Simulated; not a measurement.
Fe2B:

```xyz
6
Lattice="-2.5495 2.5495 2.1200 2.5495 -2.5495 2.1200 2.5495 2.5495 -2.1200" Properties=species:S:1:pos:R:3 pbc="T T T"
Fe    1.6980    0.8515    2.1200
Fe   -0.8515    1.6980    2.1200
Fe    0.8515    1.6980    0.0000
Fe    3.4010    0.8515    0.0000
B     0.0000    0.0000    1.0600
B     0.0000    0.0000    3.1800
```

Base run:

| Item | Value |
| --- | --- |
| Program | unnamed code |
| Functional | PBE |
| Potentials or basis | built-in PAW |
| Cutoff | 420 eV (not typed: the program's choice for these potentials) |
| k mesh | 8 × 8 × 8 |
| Occupations | fermi-dirac, width 0.05 eV |
| Spin | collinear spin, ferrimagnetic start |
| Starting moments | [3.0, -1.5, 3.0, -1.5, 0.0, 0.0] μB |

Its results: band gap on the k mesh none (metal or under the smearing width); pressure -4.9 GPa; largest force 0.008 eV/Å.

Question: After a change of settings the same cell gave: band gap on the k mesh none (metal or under the smearing width); pressure -18.6 GPa; largest force 0.232 eV/Å. Which change was it?
A. spin from collinear spin, ferrimagnetic start to no spin polarisation
B. spin from collinear spin, ferrimagnetic start to collinear spin, ferromagnetic start; moments at the start from [3.0, -1.5, 3.0, -1.5, 0.0, 0.0] to [3.0, 3.0, 3.0, 3.0, 0.0, 0.0]
C. spin from collinear spin, ferrimagnetic start to collinear spin, random start; moments at the start from [3.0, -1.5, 3.0, -1.5, 0.0, 0.0] to [2.89, -2.57, -1.26, 0.07, 0.0, 0.0]

Answer: A.

Caveats: the starting moments weren't kept (some runs).

Cost: 4 timed runs behind this (PBE single point; inputs of 6 atoms) took 2.8 to 88 s of wall time each, on 2 threads of Arm Neoverse V2. Launch command: `dft run input.yaml --threads 2 --pin off --max-ram 5632MiB --backend cpu --events-out ev --progress --plain --runs-dir out`. The hosts were shared with other jobs. The program was a development build.
